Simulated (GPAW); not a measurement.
The system is CuO.

```xyz
4
Lattice="1.9910 -2.1536 0.0000 1.9910 2.1536 0.0000 0.0000 0.0000 5.1559" Properties=species:S:1:pos:R:3 pbc="T T T"
Cu    0.9955   -1.0768    0.0000
Cu    0.9955    1.0768    2.5780
O     1.9910    0.0000    1.2890
O     1.9910    0.0000    3.8669
```

Measurements of this composition are mostly on another form, of space group No. 15.

Program: GPAW 26.7.0. Alike in all runs: no spin polarisation; cell as given; smearing fermi-dirac 0.05 eV.

**Question.** Order these runs on this cell by their pressure, lowest first.
A. level LDA; potentials or basis the program's PAW data sets (release 1.2.1) made for this functional, pw; k mesh 7 × 7 × 4; cutoff (eV) 600; maxiter 120; convergence default
B. level LDA; potentials or basis the program's PAW data sets (release 1.2.1) made for this functional, pw; k mesh 7 × 7 × 4; cutoff (eV) 650; maxiter 120; convergence default
C. level LDA; potentials or basis the program's PAW data sets (release 1.2.1) made for this functional, pw; k mesh 6 × 6 × 4; cutoff (eV) 800; maxiter 150; band path GXSRAZGYX1A1TY,ZT; band points 80
D. level PBEsol+U; potentials or basis PAW data sets generated in the run's folder for this functional, pw; U Cu d U = 3 eV; k mesh 7 × 7 × 4; cutoff (eV) 800; maxiter 150; band path GXSRAZGYX1A1TY,ZT; band points 100

**Answer.** A (-14.6 GPa), B (-12.8 GPa), C (-10.9 GPa), D (-3.9 GPa).

Caveats: with this Cu data set, volumes or pressures lay over 1.5 % or 2 GPa off other programs in two to four cells of ten; the run has no spin polarisation; the cutoff is short for stress and forces, so pressures can be off by a GPa or more (some runs); U without spin polarisation on a metal has little footing (some runs).

Not every run made on this cell is shown here.

Wall times with 4 atoms in the input: LDA single point (2 runs), 82 to 91 s each on one thread of Arm Neoverse V1; LDA band structure, 2.5 min on one thread of Arm Neoverse V1; PBEsol+U band structure, 2.5 min on one thread of Arm Neoverse V2. This isn't a like-for-like benchmark. The hosts were shared with other jobs, which can slow a run.
